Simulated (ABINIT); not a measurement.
Write the native input for ABINIT 10.8.3 (patched build) that does the following.

```yaml
Task: equation of state
Functional: BLYP
Dispersion: D3(BJ)
Potentials_or_basis: JTH PAW PBE v2.0
Cutoff: 408 eV
k_mesh: 11 × 11 × 11
Occupations: fermi-dirac, width 0.05 eV
Spin: no spin polarisation
Fine-grid_cutoff: 816.342 eV
Exchange_and_correlation_inside_the_PAW_spheres: full angular mesh (pawxcdev 0, this build's default; the released program takes 1)
```

The system is Nb.

```
Nb
1.0
    -1.66395    1.66395    1.66395
     1.66395   -1.66395    1.66395
     1.66395    1.66395   -1.66395
Nb
1
Direct
  0.00000 0.00000 0.00000
```

These files were run (other wordings do the same):

run.abi

```
# Datasets: one volume each
ndtset 7
getwfk -1
scalecart1 3*0.9795861087
scalecart2 3*0.9864848297
scalecart3 3*0.9932883884
scalecart4 3*1.0000000000
scalecart5 3*1.0066227096
scalecart6 3*1.0131594038
scalecart7 3*1.0196128224

# Pseudopotentials
pp_dirpath "./"
pseudos "Nb.GGA_PBE-JTH.xml"

# Structure
acell 3*1.0
rprim
    -3.1444097851     3.1444097851     3.1444097851
     3.1444097851    -3.1444097851     3.1444097851
     3.1444097851     3.1444097851    -3.1444097851
ntypat 1
znucl 41
natom 1
typat 1
xred
     0.0000000000     0.0000000000     0.0000000000

# Plane-wave basis
ecut 15.0
pawecutdg 30.0

# k points
kptopt 1
ngkpt 11 11 11
nshiftk 1
shiftk 0.0 0.0 0.0

# Exchange and correlation
ixc -106131
vdw_xc 7

# Bands and occupations
nband 11
occopt 3
tsmear 0.05 eV

# SCF cycle
nstep 100
tolvrs 1.0e-9

# Output
iomode 3
prtwf 1
prtden 0
prteig 0
prtebands 0
enunit 1
```

Potentials or basis: JTH PAW PBE v2.0.

Run with:

```bash
$ abinit run.abi > log 2>&1
```

Results of the run:

```
Equilibrium volume : 17.12 Å³/atom (rough: see the caveat)
Bulk modulus       : 181 GPa (rough)
```

Caveat: the cutoff is too short for stress, so the log's stress isn't used; pressures at fixed basis lie under the slope of the energies; the minimum lies near or beyond the end of the volumes run; the PAW data sets were made with another functional, which shifts forces and pressure a little.

It took 71 s on 1 thread of Intel(R) Xeon(R) Platinum 8259CL CPU @ 2.50GHz (Skylake/Cascade Lake), with other jobs on the host, peak memory 0.13 GiB.
